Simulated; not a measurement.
# P$_{2}$W

```
P W
1.0
     1.58245   -5.57995    0.00000
     1.58245    5.57995    0.00000
     0.00000    0.00000    4.97320
P W
4 2
Direct
  0.57010 0.42990 0.38330
  0.42990 0.57010 0.88330
  0.70200 0.29800 0.69970
  0.29800 0.70200 0.19970
  0.90686 0.09314 0.50000
  0.09314 0.90686 0.00000
```

Atoms are numbered in the order listed.

The cell is COD entry 1537273, as deposited and not checked against the literature; nothing was relaxed.

Spin–orbit coupling is left out, though it moves levels of the heavy atoms by tenths of an eV or more.

Methods: DFT, PBE, all-electron LAPW, scalar-relativistic; DFT, PBE, PAW with the program's default frozen-core files, scalar-relativistic.

For LAPW: a Γ-centred 9×9×6 k mesh, Fermi–Dirac smearing of 0.03 eV, basis error target 1 meV/atom, no spin polarisation. PAW takes a cutoff of 420 eV at this cell. The runs share mesh, smearing and spin set-up. Values come from LAPW unless marked.

| Item | Value |
| --- | --- |
| Pressure at this cell | 3.66 GPa |
| Band gap | none at this level of theory (metallic, semimetallic, or a small gap that the functional closes) |
| Stress xx, yy, zz (compression positive) | 3.75, 3.76, 3.47 GPa |
| Largest force | 0.130 eV/Å on P3 |
| Density of states at the Fermi level (0.2 eV bin) | 1.14 states/eV per cell |
| Löwdin charges (with 0.55 e of the cell spilling out of the atomic basis, so their sizes and signs hang on that basis) | P1 0.12, P3 -0.02, W5 0.17 e |
| Bader charges (from the PAW run) | P1 -0.54, P3 -0.40, W5 +0.94 e |
| Volume per atom | 14.64 Å³ |

Timing: of two timed runs behind this (inputs of 6 atoms), the shorter took 64 s of wall time and the longer 3.3 min, on 2 threads (processor not recorded). Launch command: `dft run input.yaml --threads 2 --pin off --max-ram 6144MiB --backend cpu --events-out ev --progress --plain --runs-dir out`. The program was a development build.
